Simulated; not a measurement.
Working through a relaxation of cell and ions of CsO, space group Immm

Program: the program's Python interface.

Notebook, run cell by cell (the value of a cell's last expression is shown):

In [1]:
```python
from pathlib import Path
import warnings

import dft
from ase import Atoms
from ase.neighborlist import neighbor_list
import matplotlib.pyplot as plt
import numpy as np
from pymatgen.core import Lattice, Structure
from pymatgen.io.ase import AseAtomsAdaptor
```

In [2]:
```python
def edges_and_angles(cell):
    cell = np.asarray(cell)
    a, b, c = np.linalg.norm(cell, axis=1)
    cosines = cell[1] @ cell[2] / (b * c), cell[0] @ cell[2] / (a * c), cell[0] @ cell[1] / (a * b)
    return (a, b, c, *np.degrees(np.arccos(cosines)))

warnings.simplefilter("ignore", dft.DeckWarning)

pmg_structure = Structure(
    Lattice([(-2.161, 3.215, 3.7585), (2.161, -3.215, 3.7585), (2.161, 3.215, -3.7585)]),
    ["Cs", "Cs", "O", "O"],
    [
        (0.75, 0.75, 0.0),
        (0.25, 0.25, 0.0),
        (0.62, 0.0, 0.62),
        (0.38, 0.0, 0.38),
    ],
)
system = dft.Crystal.from_ase(AseAtomsAdaptor.get_atoms(pmg_structure))
```

In [3]:
```python
setup = system.calculation()
setup = setup.functional("pbesol")
setup = setup.kpoints(6, 6, 6)
setup = setup.occupations("fermi_dirac").relax(force_tolerance=0.02, pressure=30, stress_tolerance=0.01)
setup = setup.density_of_states(energy_step=0.2, nscf_kmesh_spacing=0.24)
setup = setup.band_table().density()
setup = setup.potential()
setup = setup.electron_localization_function()
setup = setup.output_files(volumetric_format="npy")
steps = []
```

In [4]:
```python
def collect(event):
    if event["event"] == "relax_step":
        steps.append(event["data"])
```

In [5]:
```python
res = setup.session().plan().execute(on_event=collect)
r = res.report
```

In [6]:
```python
r["mixing_algorithm"], r["preconditioner"], r["eigensolver"]
```
Out [6]:
```text
('MSR1', 'none', 'band_cg')
```

In [7]:
```python
r["free_energy_ev"]
```
Out [7]:
```text
-12290.383806694233
```

In [8]:
```python
print("step   energy (eV)     max comp. (eV/A)   P (GPa)  SCF")
for s in steps:
    print(f"{s['step']:4d} {s['lagrangian_ev']:15.5f} {s['allowed_force_max_ev_ang']:12.4f} {s['pressure_gpa']:10.3f} {s['n_scf']:5d}")
```
```text
step   energy (eV)     max comp. (eV/A)   P (GPa)  SCF
   1    -12292.50267       1.0259     -1.817     6
   2    -12292.42211       0.6880      4.215     7
   3    -12291.75849       0.2974     15.197     7
   4    -12290.72677       0.1715     28.259     6
   5    -12290.47091       0.2097     30.941     6
   6    -12290.33209       0.5796     30.577     6
   7    -12290.43603       0.0262     29.923     6
   8    -12290.42972       0.0007     30.008     6
   9    -12290.43012       0.0002     29.999     7
  10    -12290.41611       0.0013     29.613     7
  11    -12290.38651       0.0019     29.981     6
  12    -12290.38499       0.0002     30.000     6
  13    -12290.38463       0.0001     29.991     9
  14    -12290.38382       0.0001     30.000     6
  15    -12290.38381       0.0001     29.999     9
```

In [9]:
```python
first, last = steps[0], steps[-1]
symbols = [site.symbol for site in res.lattice.sites]
print(f"energy gained {first['lagrangian_ev'] - last['lagrangian_ev']:.4f} eV in {len(steps) - 1} steps")
for label, vectors in (("before", first["cell_ang"]), ("after", res.lattice.cell_ang)):
    print(label, "a b c (A) {:.4f} {:.4f} {:.4f}  angles {:.2f} {:.2f} {:.2f}".format(*edges_and_angles(vectors)), f" V = {abs(np.linalg.det(vectors)):.3f} A^3")
print("final stress xx yy zz (GPa, compression positive):", np.round(np.diag(r["stress_gpa"]), 3) + 0.0)
```
```text
energy gained -2.1189 eV in 14 steps
before a b c (A) 5.3975 5.3975 5.3975  angles 132.80 106.88 91.73  V = 104.450 A^3
after a b c (A) 4.8253 4.8253 4.8253  angles 140.21 108.05 85.51  V = 65.962 A^3
final stress xx yy zz (GPa, compression positive): [30.    29.999 30.   ]
```

In [10]:
```python
change = np.array(last["positions_ang"]) @ np.linalg.inv(last["cell_ang"]) - np.array(first["positions_ang"]) @ np.linalg.inv(first["cell_ang"])
moved = np.linalg.norm(change @ np.array(last["cell_ang"]), axis=1)
print("displacement within the cell, strain taken out (A):", " ".join(f"{s}:{d:.3f}" for s, d in zip(symbols, moved)))

final = Atoms(symbols, positions=last["positions_ang"], cell=res.lattice.cell_ang, pbc=True)
i, j, d = neighbor_list("ijd", final, 4.5)
print("neighbours within 1.2 times the shortest distance of each atom (A)")
for atom in range(len(final)):
    near = [m for m in np.argsort(d) if i[m] == atom]
    shell = [m for m in near if d[m] < 1.2 * d[near[0]]]
    print(f"{symbols[atom]}{atom} ({len(shell)}):", ", ".join(f"{symbols[j[m]]} {d[m]:.3f}" for m in shell))
```
```text
displacement within the cell, strain taken out (A): Cs:0.170 Cs:0.170 O:0.040 O:0.040
neighbours within 1.2 times the shortest distance of each atom (A)
Cs0 (6): O 2.642, O 2.642, O 2.642, O 2.642, O 2.653, O 2.653
Cs1 (6): O 2.642, O 2.642, O 2.642, O 2.642, O 2.653, O 2.653
O2 (1): O 1.440
O3 (1): O 1.440
```

In [11]:
```python
fig, (top, bottom) = plt.subplots(2, 1, sharex=True, figsize=(4.5, 4))
top.plot([s["lagrangian_ev"] - last["lagrangian_ev"] for s in steps], "o-")
top.set_ylabel("E - E(final) (eV)")
bottom.semilogy([max(s["allowed_force_max_ev_ang"], 1e-6) for s in steps], "s-")
bottom.set(xlabel="step", ylabel="largest force (eV/A)")
fig.tight_layout()
fig.savefig("relax.png", dpi=100)
```

In [12]:
```python
energy = r["free_energy_ev"]
print("F of the CsO cell: {:.6f} eV = {:.6f} Ry = {:.6f} Ha".format(energy, energy / 13.605693, energy / 27.211386))
print("Fermi level {:.4f} eV, {} k-points, {} symmetry operations".format(r["fermi_energy_ev"], r["n_kpoints"], r["n_symmetry_ops"]))

dos = res.density_of_states()
energy = np.asarray(dos.energies_ev) - dos.fermi_ev
top = min(levels[-1] for levels in r["eigenvalues_ev"]) - dos.fermi_ev  # the computed bands end here
for spin, channel in enumerate(dos.channels):
    g = np.asarray(channel.g_bin_mean_per_ev)
    peak = np.where(np.abs(energy) < 8, g, 0).argmax()
    print(f"channel {spin}: g(E_F) = {np.interp(0.0, energy, g):.3f} states/eV, highest peak within 8 eV {g[peak]:.2f} at {energy[peak]:.2f} eV")
grid = np.arange(-10, min(6, top), 0.25)
columns = [grid] + [np.interp(grid, energy, ch.g_bin_mean_per_ev) for ch in dos.channels]
np.savetxt("dos_cso.dat", np.column_stack(columns), fmt="%.3f", header="E-EF (eV), states/eV by channel")
```
```text
F of the CsO cell: -12290.383807 eV = -903.326557 Ry = -451.663278 Ha
Fermi level 12.9949 eV, 46 k-points, 8 symmetry operations
channel 0: g(E_F) = 0.000 states/eV, highest peak within 8 eV 3.86 at -6.64 eV
```

In [13]:
```python
folder = Path(res.write_results("fields"))
print("densities in e/A^3, potentials in eV, ELF without unit")
for name in sorted(p.name for p in folder.glob("*.npy")):
    field = np.load(folder / name)
    print(f"{name:16s} {str(field.shape):16s} min {field.min():10.4f}  mean {field.mean():10.4f}  max {field.max():10.4f}")
```
```text
densities in e/A^3, potentials in eV, ELF without unit
elf.npy          (36, 36, 36)     min     0.0000  mean     0.3809  max     0.8970
rho.npy          (36, 36, 36)     min    -0.0636  mean     0.4548  max     7.6215
v_es.npy         (36, 36, 36)     min   -48.7923  mean     6.4222  max    16.0114
v_tot.npy        (36, 36, 36)     min   -73.9622  mean    -4.8021  max     9.9132
```

File `dos_cso.dat` afterwards:
```text
# E-EF (eV), states/eV by channel
-10.000 1.343
-9.750 1.671
-9.500 2.357
-9.250 3.127
-9.000 3.092
-8.750 2.867
-8.500 3.323
-8.250 3.775
-8.000 2.580
-7.750 1.820
-7.500 1.103
-7.250 0.670
-7.000 0.729
-6.750 2.371
-6.500 3.287
-6.250 1.814
-6.000 0.033
-5.750 0.197
-5.500 1.089
-5.250 3.095
-5.000 3.512
-4.750 3.215
-4.500 2.897
-4.250 1.760
-4.000 0.407
-3.750 0.000
-3.500 0.000
-3.250 0.000
-3.000 0.154
-2.750 2.114
-2.500 2.770
-2.250 2.734
-2.000 3.022
-1.750 2.924
-1.500 1.420
-1.250 0.463
-1.000 0.198
-0.750 0.009
-0.500 0.000
-0.250 0.000
0.000 0.000
0.250 0.000
0.500 0.000
0.750 0.000
1.000 0.046
1.250 0.125
1.500 0.213
1.750 0.494
2.000 1.126
2.250 2.289
2.500 3.012
2.750 3.080
3.000 3.315
```

Caveats:
- Total energies depend on the potentials; only differences at equal settings carry meaning. A total without «per atom» is that of the whole cell that was run.
- Semilocal gaps usually lie well under measured ones.
- Part of the cell is held or a pressure is applied, so the end point needn't be the zero-pressure lattice.
- At a fixed pressure a relaxation lowers the enthalpy F + PV, while F alone can rise.
- Only differences from the Fermi energy are physical; the zero of the scale is a convention.
- Energies along a relaxation are free energies. Rows at an unchanged volume are solved on a plane-wave basis chosen afresh for that cell, so the energy can jump there; the script counts such rows among its steps.
- Edges and angles are those of the cell as typed, here a primitive one, not of the conventional cell.
- Symmetry holds the cell in this phase, whether or not it is the stable one at this pressure.
- An opening on this mesh may only mean that it misses a point where bands touch.
- The crystal has a gap of about 1.70 eV on the mesh; bins of finite width blur the band edges.
- Densities and potentials on the grid are those of the valence electrons, and inside the cores they hang on the potentials used.
- The starting cell is as deposited in a crystallographic database; the results hold for this polymorph, which needn't be the stable one.
- The computed bands are complete only to about 3.1 eV above the Fermi level; beyond that the density of states is undercounted.
- Timing: 74 s on 1 thread of Arm Neoverse V2 (shared host), peak memory 0.57 GiB.
